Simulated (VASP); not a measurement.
A calculation with VASP 6.6.1 of ErN (ASE script, structure typed inline):

run.py

```python
from ase import Atoms
from ase.calculators.vasp import Vasp
from ase.dft.bandgap import bandgap

atoms = Atoms(
    ['Er', 'N'],
    cell=[[0.0, 2.42405, 2.42405], [2.42405, 0.0, 2.42405], [2.42405, 2.42405, 0.0]],
    scaled_positions=[[0.0, 0.0, 0.0], [0.5, 0.5, 0.5]],
    pbc=True,
)
atoms.set_initial_magnetic_moments([3.0, 0.0])
calc = Vasp(
    directory='calc',
    xc='pbesol',
    pp='PBE',
    setups={'base': 'minimal', 'Er': '_3'},
    prec='Accurate',
    encut=600,
    ediff=1e-07,
    ismear=0,
    sigma=0.02,
    lreal=False,
    lasph=True,
    nelm=100,
    algo='Fast',
    isif=2,
    lwave=False,
    lcharg=True,
    ispin=2,
    lorbit=11,
    lmaxmix=6,
    lelf=True,
    lvhar=True,
    kpts=[9, 9, 9],
    gamma=True,
    nbands=18,
)
atoms.calc = calc

print('energy (eV):', atoms.get_potential_energy())
print('free energy (eV):', atoms.get_potential_energy(force_consistent=True))
print('forces (eV/A):')
print(atoms.get_forces())
print('stress (eV/A^3, Voigt):', atoms.get_stress())
print('Fermi level (eV):', calc.get_fermi_level())
print('moment (muB):', atoms.get_magnetic_moment())
print('site moments (muB):', atoms.get_magnetic_moments())
gap, top, bottom = bandgap(calc)
print('band gap (eV):', gap, 'from (spin, k, band)', top, 'to', bottom)
```

Potentials or basis: VASP PAW PBE potentials, release 64 (Er_3, N), 4f in core.

Launch:

```console
$ python run.py
```

Question: Write the same calculation in another form: native input, structure from a POSCAR.

Answer: As run:

The input INCAR:

```
  PREC = Accurate
  ENCUT = 600
  EDIFF = 1E-6
  ISMEAR = 0
  SIGMA = 0.02
  LREAL = F
  LASPH = T
  NELM = 120
  ALGO = Normal
  ISIF = 2
  LWAVE = F
  LCHARG = F
  ISPIN = 2
  MAGMOM = 3 0
  LORBIT = 11
  LMAXMIX = 6
  GGA = PS
  NBANDS = 18
```

KPOINTS

```
Automatic mesh
0
Gamma
  9 9 9
```

File POSCAR:

```
ErN
1.0
    0.0000000000      2.4240500000      2.4240500000
    2.4240500000      0.0000000000      2.4240500000
    2.4240500000      2.4240500000      0.0000000000
Er N
1 1
Cartesian
    0.0000000000      0.0000000000      0.0000000000
    2.4240500000      2.4240500000      2.4240500000
```

Potentials or basis: VASP PAW PBE potentials, release 64 (Er_3, N), 4f in core.

The run is started by

```sh
$ cat potpaw_PBE.64/Er_3/POTCAR potpaw_PBE.64/N/POTCAR > POTCAR
$ mpirun -np 1 vasp_std > vasp.out
```

Both were run:

|  | ASE script, structure typed inline | native input, structure from a POSCAR |
| --- | --- | --- |
| Pressure | -6.3 GPa | -6.4 GPa |
| Band gap on the k mesh | 0.10 eV, indirect (least direct gap 0.56 eV) | 0.10 eV, indirect (least direct gap 0.56 eV) |
| Net moment | 0.00 μB per cell | 0.00 μB per cell |
| Valence electrons inside the program's atomic spheres | Er 8.85; N 3.63 | Er 8.85; N 3.63 |

Keys that steer only the numerical path or the files written may differ.

Caveat: the magnetic or orbital state may not be the lowest; the PAW data sets were made with another functional, which shifts forces and pressure a little; spin-orbit coupling is left out, which moves the levels of the heavy elements; an odd mesh through Γ misses points on the zone boundary, where band edges often lie; the 4f electrons are frozen in the core as for a trivalent ion, so they carry no moment and show no levels.

Of two timed runs behind this (PBEsol single point; inputs of 2 atoms), the shorter needed 33 s of wall time and the longer 44 s, on one MPI rank of Intel Xeon Platinum 8488C (Sapphire Rapids). The hosts were shared, so the times are rough.
